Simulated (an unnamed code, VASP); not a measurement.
# Ba8Zr4S17 (start site: S_i by the interstitialcy path): VASP beside the unnamed code

Aim: how closely do two programs agree when they are given the same cell, functional and k mesh? The unnamed-code run is a path of several images between two structures; VASP solves one of them, and the two are compared there.

Program: the unnamed code. Level of theory: plane waves, with VASP 6.6.1 beside it; PBEsol. Results are calculated unless marked as measured.

**1. Starting point**

The cell holds 29 atoms: 8 Ba, 4 Zr and 17 S. Cell: a = 9.851 Å, b = 9.851 Å, c = 8.531 Å, α = 106.8°, β = 106.8°, γ = 90.0°. It derives from Ba2ZrS4 (Ba2ZrS4 (I4/mmm)). Regions: defect, 6 atoms (3 S, 1 Ba and 2 Zr); mover, 1 atom (1 S). Nearest the centre at fractional (0.024, 0.390, 0.598): S29 at 1.50 Å, Ba5 at 2.86 Å, S17 at 2.94 Å, S16 at 3.04 Å, Ba2 at 3.06 Å, Ba4 at 3.16 Å, Zr10 at 3.53 Å, S20 at 3.58 Å. The cell carries charge −2.0.

**2. The unnamed code: path of images, PBEsol**

The unnamed code runs on its default PAW (the set named soft_2) files.

With cell and atoms fixed, the geometry can't cause a difference; cores, projectors, grids and the points listed under the comparison can.

The input, input.yaml:

```yaml
crystal:
  lattice:
    - [0.0, -9.85144549, 0.0]
    - [9.85144549, 0.0, 0.0]
    - [-2.46286137, 2.46286137, 7.78727331]
  atoms:
    - { symbol: Ba, position: [0.32216049, 0.31522426, 0.28330468] }
    - { symbol: Ba, position: [0.15581661, 0.17037146, 0.7295003] }
    - { symbol: Zr, position: [0.01303769, 4.857e-05, 0.03669058] }
    - { symbol: S, position: [0.24786031, -0.00894283, -0.0188729] }
    - { symbol: S, position: [0.00977162, 0.25521266, 0.03608192] }
    - { symbol: S, position: [0.42808766, 0.45537173, 0.66084684] }
    - { symbol: S, position: [0.11555088, 0.0428096, 0.33964219] }
    - { symbol: Ba, position: [0.32293184, 0.81052222, 0.27340039] }
    - { symbol: Ba, position: [0.21791319, 0.6898096, 0.7273317] }
    - { symbol: Zr, position: [0.01165733, 0.51008697, 0.03236029] }
    - { symbol: S, position: [0.24561915, 0.4913199, -0.02430949] }
    - { symbol: S, position: [-0.00779937, 0.73524017, -0.04686838] }
    - { symbol: S, position: [0.43846547, 0.89957985, 0.66435829] }
    - { symbol: S, position: [0.09122467, 0.62569756, 0.33555363] }
    - { symbol: Ba, position: [0.79223898, 0.31886988, 0.25454089] }
    - { symbol: Ba, position: [0.68720095, 0.15714267, 0.72593658] }
    - { symbol: Zr, position: [0.50785764, 0.0099987, 0.03193494] }
    - { symbol: S, position: [0.7559344, -0.00014838, 0.01198796] }
    - { symbol: S, position: [0.48251873, 0.23742011, -0.04753886] }
    - { symbol: S, position: [0.90192924, 0.38744815, 0.67099192] }
    - { symbol: S, position: [0.57456232, 0.12156207, 0.33936121] }
    - { symbol: Ba, position: [0.82764833, 0.80840063, 0.27395166] }
    - { symbol: Ba, position: [0.67417068, 0.69333135, 0.72382142] }
    - { symbol: Zr, position: [0.50414215, 0.49864652, 0.00740107] }
    - { symbol: S, position: [0.74847894, 0.48508541, -0.0352236] }
    - { symbol: S, position: [0.51271254, 0.75680737, 0.01756526] }
    - { symbol: S, position: [0.9009223, 0.93610013, 0.66118814] }
    - { symbol: S, position: [0.6023306, 0.57775104, 0.32324725] }
    - { symbol: S, position: [0.05779429, 0.38895854, 0.54861636] }
total_charge: -2
basis:
  ecutwfc: 420
  xc_grid: 2
hamiltonian:
  xc: pbesol
kpoints:
  mp_grid: { grid: [1, 1, 1] }
scf:
  occupations: { method: fixed }
  max_iter: 60
output:
  forces: true
neb:
  images: 7
  f_tol: 0.05
  climbing: true
  initial_path: idpp
  max_iterations: 45
  order_check: false
  final_atoms:
    - { symbol: Ba, position: [0.28587524, 0.32070324, 0.24973765] }
    - { symbol: Ba, position: [0.18048757, 0.15902813, 0.721507] }
    - { symbol: Zr, position: [0.00153525, 0.01149625, 0.02746916] }
    - { symbol: S, position: [0.24967983, 0.00151362, 0.00755042] }
    - { symbol: S, position: [-0.02367367, 0.23919973, -0.05110071] }
    - { symbol: S, position: [0.39540935, 0.38936043, 0.66712765] }
    - { symbol: S, position: [0.06870692, 0.12272906, 0.33503434] }
    - { symbol: Ba, position: [0.32125784, 0.81108989, 0.2704672] }
    - { symbol: Ba, position: [0.16809069, 0.69506442, 0.71965499] }
    - { symbol: Zr, position: [-0.00189193, 0.50042332, 0.0034381] }
    - { symbol: S, position: [0.24217012, 0.48648864, -0.04003687] }
    - { symbol: S, position: [0.00646255, 0.7583199, 0.01317679] }
    - { symbol: S, position: [0.39443655, 0.93853627, 0.65715746] }
    - { symbol: S, position: [0.09636188, 0.57981315, 0.31934561] }
    - { symbol: Ba, position: [0.81554621, 0.31629197, 0.27899766] }
    - { symbol: Ba, position: [0.65008573, 0.17248019, 0.72554751] }
    - { symbol: Zr, position: [0.50678636, 0.0018211, 0.03216422] }
    - { symbol: S, position: [0.74155258, -0.00738074, -0.02368043] }
    - { symbol: S, position: [0.50350088, 0.25702711, 0.0317298] }
    - { symbol: S, position: [0.5509004, 0.39060229, 0.54418026] }
    - { symbol: S, position: [0.61012502, 0.0453355, 0.33514515] }
    - { symbol: Ba, position: [0.81656984, 0.81240496, 0.26921606] }
    - { symbol: Ba, position: [0.71173034, 0.69112067, 0.72299799] }
    - { symbol: Zr, position: [0.50542133, 0.51200307, 0.02808422] }
    - { symbol: S, position: [0.73943065, 0.49304175, -0.02831943] }
    - { symbol: S, position: [0.48600797, 0.73705127, -0.05129991] }
    - { symbol: S, position: [0.93201846, 0.9010168, 0.66014073] }
    - { symbol: S, position: [0.58447276, 0.62804157, 0.33135434] }
    - { symbol: S, position: [-0.07813558, 0.4566306, 0.65648586] }
```

Launch:

```console
> dft run input.yaml --threads 4 --pin off --max-ram 7536MiB --backend cpu --events-out ev --progress --plain --runs-dir out
```

Numbers of over 12 decimals in the logs are rounded to 6 here.

What it wrote:

```text
Warning: neb: disabling space-group detection — the band's intermediate images generally break the endpoint symmetry, so no spatial operation reduces the k-mesh or symmetrises the density, except that a semilocal band can use its path's symmetry ahead of convergence; time reversal is kept, so that k and −k are solved as one point where they differ and the mesh holds both, and exact exchange and, on two spinor compone [...]
Engine: dft, aarch64-unknown-linux-gnu
Pseudopotentials: kind: paw
Pseudopotential: Ba, paw, valence charge 10, recommended cutoff 420 eV (normal), Ba.paw
Pseudopotential: Zr, paw, valence charge 12, recommended cutoff 420 eV (normal), Zr.paw
Pseudopotential: S, paw, valence charge 6, recommended cutoff 420 eV (normal), S.paw
Functional definition: PBEsol
  exchange = pbesol_x
  correlation = pbesol_c
parallel-image band execution: 4 concurrent image workers
NEB image 0
Crystal: 29 atoms, lattice volume = 755.762 Å³
Basis set: ecut = 420 eV, 14847 PW (Γ), exchange–correlation on 144×144×120 points (8 copies of the dense FFT grid, shifted against one another)
Bands: 145, of which v1, the nominal top of the filled ones, is band 116 counted from 1 (115 counted from 0)
Symmetry: 1 space group operations
k-points: 1
Non-local potential: Ba, projectors of the file, l = 0: 3, l = 1: 2, l = 2: 2, l = 3: 2
Non-local potential: Zr, projectors of the file, l = 0: 3, l = 1: 2, l = 2: 2, l = 3: 2
Non-local potential: S, projectors of the file, l = 0: 2, l = 1: 2, l = 2: 2
PAW form: soft (Blöchl's): semilocal exchange-correlation on the pseudo side does not see the compensation charge
PAW frozen core: Ba, regenerated for the run's functional, and the local potential with it (the file was generated under x = pbe(κ = 0.804, μ = 0.219515), c = pbe(β = 0.066725))
PAW frozen core: Zr, regenerated for the run's functional, and the local potential with it (the file was generated under x = pbe(κ = 0.804, μ = 0.219515), c = pbe(β = 0.066725))
PAW frozen core: S, regenerated for the run's functional, and the local potential with it (the file was generated under x = pbe(κ = 0.804, μ = 0.219515), c = pbe(β = 0.066725))
PAW one-centre angular grid: Ba, 194 points (default); XC on 64 Gauss nodes
PAW one-centre angular grid: Zr, 590 points (default); XC on 64 Gauss nodes
PAW one-centre angular grid: S, 110 points (default); XC on 64 Gauss nodes
Initial density: superposition of atomic densities (neutral atoms scaled as one to the charged cell's electrons: chi_scale 0, normalization atom), corrected by the library's trained network
Initial wavefunctions: pseudopotential atomic-orbital guess
Functional: x = pbesol(κ = 0.804, μ = 0.123457), c = pbesol(β = 0.046)
SCF iter   1: F=—  HF=-78496.454351 eV  |F-HF|=—  |Δ(HF+E_count)|=         —  Δρ=1.02e-2  dr2=9.75e-1  ethr=1.77e-3  ⟨swp⟩=5.0  Hψ=512  notcnv=0  defer=27
preconditioner: auto → Resta (q_TF=auto, 2.241 Å⁻¹)  ε∞=4.4  [insulator: Δε(μ)=1.161 eV  Ē_g=9.934 eV  n_scr=138 (ndim 8)  ℏωp=18.3 eV  f_vac=0.019  ε∞_Penn≈4.4]
SCF iter   2: F=—  HF=-78496.198814 eV  |F-HF|=—  |Δ(HF+E_count)|=   2.56e-1  Δρ=4.91e-3  dr2=2.07e-1  ethr=4.20e-4  ⟨swp⟩=4.0  Hψ=275  notcnv=0  defer=27
SCF iter   3: F=—  HF=-78496.139404 eV  |F-HF|=—  |Δ(HF+E_count)|=   5.94e-2  Δρ=9.89e-4  dr2=1.26e-2  ethr=8.90e-5  ⟨swp⟩=3.0  Hψ=239  notcnv=0  defer=27
SCF iter   4: F=—  HF=-78496.139392 eV  |F-HF|=—  |Δ(HF+E_count)|=   1.19e-5  Δρ=4.70e-4  dr2=5.60e-3  ethr=5.43e-6  ⟨swp⟩=3.0  Hψ=240  notcnv=0  defer=27
SCF iter   5: F=—  HF=-78496.139008 eV  |F-HF|=—  |Δ(HF+E_count)|=   3.84e-4  Δρ=1.61e-4  dr2=3.58e-4  ethr=2.42e-6  ⟨swp⟩=3.0  Hψ=174  notcnv=0  defer=27
SCF iter   6: F=—  HF=-78496.139138 eV  |F-HF|=—  |Δ(HF+E_count)|=   1.30e-4  Δρ=5.96e-5  dr2=6.29e-5  ethr=1.54e-7  ⟨swp⟩=2.0  Hψ=171  notcnv=0  defer=26
SCF iter   7: F=—  HF=-78496.139915 eV  |F-HF|=—  |Δ(HF+E_count)|=   7.77e-4  Δρ=2.35e-5  dr2=1.09e-5  ethr=2.71e-8  ⟨swp⟩=2.0  Hψ=261  notcnv=0  defer=25
SCF iter   8: F=—  HF=-78496.139919 eV  |F-HF|=—  |Δ(HF+E_count)|=   4.72e-6  Δρ=1.10e-5  dr2=2.87e-6  ethr=4.71e-9  ⟨swp⟩=2.0  Hψ=222  notcnv=0  defer=25
SCF iter   9: F=—  HF=-78496.139920 eV  |F-HF|=—  |Δ(HF+E_count)|=   7.13e-7  Δρ=4.92e-6  dr2=5.98e-7  ethr=1.24e-9  ⟨swp⟩=2.0  Hψ=171  notcnv=0  defer=25
[...]
SCF iter   1: F=—  HF=-78495.740088 eV  |F-HF|=—  |Δ(HF+E_count)|=         —  Δρ=5.18e-6  dr2=2.38e-7  ethr=9.77e-11  ⟨swp⟩=2.0  Hψ=401  notcnv=0  defer=25
SCF iter   2: F=-78495.740079 eV  HF=-78495.740079 eV  |F-HF|=2.56e-8  |Δ(HF+E_count)|=   8.96e-6  Δρ=2.73e-6  dr2=5.69e-8  ethr=4.31e-11  ⟨swp⟩=3.0  Hψ=445  notcnv=0
SCF 190 converged in 2 iterations: F = -78495.740079 eV  dr2 = 5.69e-8
NEB image 7
iter 1 solved again at ethr=8.67e-11 eV; its pass at ethr=3.10e-3 eV (dr2=2.01e-7 eV) is discarded
SCF iter   1: F=—  HF=-78496.048995 eV  |F-HF|=—  |Δ(HF+E_count)|=         —  Δρ=4.66e-6  dr2=2.38e-7  ethr=8.67e-11  ⟨swp⟩=3.0  Hψ=479  notcnv=0  defer=25
SCF iter   2: F=-78496.048970 eV  HF=-78496.048970 eV  |F-HF|=2.84e-8  |Δ(HF+E_count)|=   2.53e-5  Δρ=2.59e-6  dr2=6.61e-8  ethr=4.31e-11  ⟨swp⟩=3.0  Hψ=497  notcnv=0
SCF 191 converged in 2 iterations: F = -78496.048970 eV  dr2 = 6.61e-8
NEB image 1
NSCF: frozen V_eff on 1 k-points
NEB image 2
NSCF: frozen V_eff on 1 k-points
NEB image 3
NSCF: frozen V_eff on 1 k-points
NEB image 4
NSCF: frozen V_eff on 1 k-points
NEB image 5
NSCF: frozen V_eff on 1 k-points
NEB image 7
NSCF: frozen V_eff on 1 k-points
NEB image 6
NSCF: frozen V_eff on 1 k-points
the band table was solved once a step of the walk had ended and its energy, with any forces and stress, was formed, with the checks that follow a solve (769 applications of the Hamiltonian). They found nothing against the state; the energy, forces and stress were not computed again (output.eigenvalues in the input reference)
NEB iter  27: max|band force component| = 4.555e-2 eV/Å  barrier→ = 0.3998 eV  barrier← = 0.3996 eV  CI = image 6  Δτ_max = 0.0000 Å  (38 SCF iters)
SCF converged after 2 iterations
Free energy (F): -78495.740079 eV
Harris-Foulkes:  -78495.740079 eV  (|F-HF|=2.56e-8)
Internal energy: -78495.740079 eV  (E = F + TS)
E sigma→0 (E₀):  -78495.740079 eV
Fermi energy:    8.103940 eV
--- Per-component energies (eV) ---
  E_band       = -889.654734
  E_kinetic    = 4549.702369
  E_local      = -8806.750132  (includes V_loc(G=0)·N_el)
  E_nonlocal   = 1274.179657
  E_hartree    = 3090.608451
  E_xc         = -3649.945648
  E_vxc        = -3382.539509  (∫ρ·V_xc dr)
  E_paw        = -62654.988416  (= ΣΔE_a)
  E_vpaw       = -705.464882  (= ΣTr[D̂ρ^β])
  E_aug_tail   = 0.000101  (compensation charges beyond the density's cutoff)
  E_ewald      = -12301.473945
  E_core_change = 2.927485  (= ΣΔE_core)
  E_smearing   = -0.000000  (= −TS)
  E_closure    = 0.000000  (closes the sum)
  E_deformation_potential = -30.718879  (in the stress; not in F)
  Σ components = -78495.740079   (vs F -78495.740079, Δ=0.00e0)
--- Forces (eV/Å), atoms counted from 1 ---
  atom   1  Ba     0.00002914     0.00003743     0.00002789
  atom   2  Ba    -0.00003758     0.00003811    -0.00001868
  atom   3  Zr     0.00006576    -0.00011738    -0.00020840
  atom   4  S      0.00000968    -0.00003583     0.00001052
  atom   5  S      0.00009905    -0.00003613    -0.00004332
  atom   6  S     -0.00007948     0.00011529    -0.00000929
  atom   7  S     -0.00005222     0.00001634     0.00009426
  atom   8  Ba    -0.00001933     0.00007722     0.00001087
  atom   9  Ba    -0.00002635    -0.00003274    -0.00001240
  atom  10  Zr    -0.00002859     0.00007999    -0.00002683
  atom  11  S     -0.00004692     0.00017890    -0.00002986
  atom  12  S     -0.00010043     0.00000466     0.00000683
  atom  13  S      0.00002143    -0.00003351    -0.00012695
  atom  14  S      0.00002520    -0.00004485    -0.00007291
  atom  15  Ba     0.00003194    -0.00004246     0.00006106
  atom  16  Ba     0.00028282     0.00012535     0.00001437
  atom  17  Zr    -0.00012667     0.00011575     0.00027254
  atom  18  S      0.00001272     0.00007188    -0.00004645
  atom  19  S      0.00002812    -0.00005673    -0.00006344
  atom  20  S     -0.00005583    -0.00017472     0.00025931
  atom  21  S      0.00000234    -0.00005358     0.00000150
  atom  22  Ba    -0.00001419    -0.00008018    -0.00001802
  atom  23  Ba    -0.00003383     0.00000938    -0.00007549
  atom  24  Zr     0.00009190    -0.00003713     0.00004751
  atom  25  S     -0.00004810     0.00000010    -0.00000180
  atom  26  S      0.00007313    -0.00008144     0.00001453
  atom  27  S     -0.00003442    -0.00004531     0.00007536
  atom  28  S     -0.00000559     0.00002083    -0.00004554
  atom  29  S      0.00000378     0.00006861    -0.00008092
  max |Σ_I F_I| component: 8.79e-5 eV/Å
--- Band table (eV) ---
  k-point 0: bands = [... 112 lower, 7.0894, 7.3878, 7.4796, 8.1039, 9.1255, 9.3965, 9.4894, 9.7575, ... 25 higher]
this run last wrote the band of iteration 27 to <dir>
--- NEB band (9 images, 27 band iterations, 1431 SCF iterations) ---
  forward barrier  = 0.399841 eV
  backward barrier = 0.399628 eV
  climbing image's point = of an order that was not read
  energies are F+E_penalty+E_count in eV, relative to image 0
  image     s (Å)  Δ vs image 0  max|band force component| (eV/Å)
      0    0.0000      0.000000                                 —
      1    1.1619      0.147480                          1.457e-2
      2    2.3239      0.009121                          3.532e-2
      3    3.4861      0.083265                          3.683e-2
      4    4.6479      0.123271                          4.555e-2
      5    5.8095      0.098172                          8.914e-3
  *   6    6.9708      0.399841                          2.655e-4
      7    7.6181      0.090950                          3.117e-4
      8    8.2653      0.000213                                 —
  climbing-image geometry (image 6):
  cell:  # Å, volume = 755.7625 Å³
    - [0.0, -9.85144549, 0.0]
    - [9.85144549, 0.0, 0.0]
    - [-2.46286137, 2.46286137, 7.78727331]
  atoms:
    - { symbol: Ba, position: [0.319729, 0.324353, 0.271954] }
    - { symbol: Ba, position: [0.199098, 0.165762, 0.726845] }
    - { symbol: Zr, position: [0.00934193, 0.019345, 0.037208] }
    - { symbol: S, position: [0.251195, 0.0038991, 0.00702067] }
    - { symbol: S, position: [-0.011373, 0.243619, -0.048003] }
    - { symbol: S, position: [0.424300, 0.363893, 0.648306] }
    - { symbol: S, position: [0.077649, 0.125394, 0.341961] }
    - { symbol: Ba, position: [0.321099, 0.814403, 0.273115] }
    - { symbol: Ba, position: [0.165504, 0.706438, 0.722145] }
    - { symbol: Zr, position: [0.00822324, 0.507573, 0.023270] }
    - { symbol: S, position: [0.235356, 0.489124, -0.059250] }
    - { symbol: S, position: [0.0057701, 0.760223, 0.013752] }
    - { symbol: S, position: [0.396680, 0.926984, 0.659357] }
    - { symbol: S, position: [0.112693, 0.575276, 0.330964] }
    - { symbol: Ba, position: [0.812247, 0.316272, 0.269878] }
    - { symbol: Ba, position: [0.662523, 0.160096, 0.726437] }
    - { symbol: Zr, position: [0.506985, -0.00335362, 0.028100] }
    - { symbol: S, position: [0.749562, -0.00129342, -0.00349701] }
    - { symbol: S, position: [0.504937, 0.251090, 0.020400] }
    - { symbol: S, position: [0.645266, 0.394588, 0.575766] }
    - { symbol: S, position: [0.591181, 0.033237, 0.331172] }
    - { symbol: Ba, position: [0.808049, 0.810297, 0.266407] }
    - { symbol: Ba, position: [0.706184, 0.705344, 0.721783] }
    - { symbol: Zr, position: [0.502588, 0.506737, 0.012811] }
    - { symbol: S, position: [0.749656, 0.496914, -0.00923203] }
    - { symbol: S, position: [0.486335, 0.730822, -0.066512] }
    - { symbol: S, position: [0.922895, 0.905144, 0.658070] }
    - { symbol: S, position: [0.567145, 0.617003, 0.318480] }
    - { symbol: S, position: [-0.099444, 0.459189, 0.645449] }
```

The job ended after 8.3 min (4 threads of Arm Neoverse V1, shared host).

(Part 1 of 3 ends here.)

[Lines on the potential files, build, host, timing and source positions are cut from VASP's logs without a mark.]

[Logs are printed without paths, hosts, clocks, repeated set-up lines and the standing remarks that a program may print on its own settings, such as how far it seeks lower states.]

[Hosts, paths, dates, database ids (printed as entryN), source tags and the programs' standing remarks are cut or masked in the printed files.]

[VASP runs that did not converge can be left out without a line of their own.]
